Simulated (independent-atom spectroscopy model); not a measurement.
Photoelectron survey of CeCoGe₃

Material: CeCoGe₃, density 7.549 g/cm³ (from a cell in the Crystallography Open Database). Simulated without chemical shifts from Dirac-Slater cross sections, dipole angular factors and TPP-2M paths; analyser transmission is flat. The TPP-2M gap parameter is set to 0, which shortens the paths if the solid is an insulator. Listed are full shells bound by more than 14 eV, with kinetic energy above 150 eV and area above 1 % of the strongest (a doublet is listed only if both partners pass the cuts on binding and kinetic energy, and then whole if its stronger partner passes 1 %); Auger lines and the 2s levels of N, O and F are left out, and shallow levels are bands in real solids.

Conditions: photon energy 1253.6 eV, 54.7° between source and analyser.

| binding energy (eV) | assignment | relative intensity |
| --- | --- | --- |
| 17.0 | Ce 5p3/2 | 3.3 |
| 19.8 | Ce 5p1/2 | 1.6 |
| 29.2 | Ge 3d5/2 | 22.8 |
| 29.8 | Ge 3d3/2 | 15.6 |
| 37.8 | Ce 5s | 1.7 |
| 58.9 | Co 3p3/2 | 9.7 |
| 59.9 | Co 3p1/2 | 5.0 |
| 101.0 | Co 3s | 5.5 |
| 109.0 | Ce 4d | 50.5 |
| 120.8 | Ge 3p3/2 | 50.8 |
| 124.9 | Ge 3p1/2 | 26.2 |
| 180.1 | Ge 3s | 23.2 |
| 206.5 | Ce 4p3/2 | 18.3 |
| 223.2 | Ce 4p1/2 | 8.6 |
| 291.0 | Ce 4s | 7.0 |
| 778.1 | Co 2p3/2 | 49.5 |
| 793.2 | Co 2p1/2 | 25.0 |
| 883.8 | Ce 3d5/2 | 100.0 |
| 902.4 | Ce 3d3/2 | 66.5 |
| 925.1 | Co 2s | 13.1 |

**Question.** How do the shares of the listed intensity compare with the atomic fractions?

**Answer.** Ce: 51.1 % of the intensity, 20.0 % of the atoms; Ge: 27.5 % of the intensity, 60.0 % of the atoms; Co: 21.4 % of the intensity, 20.0 % of the atoms. Subshell cross sections and mean free paths differ from peak to peak.
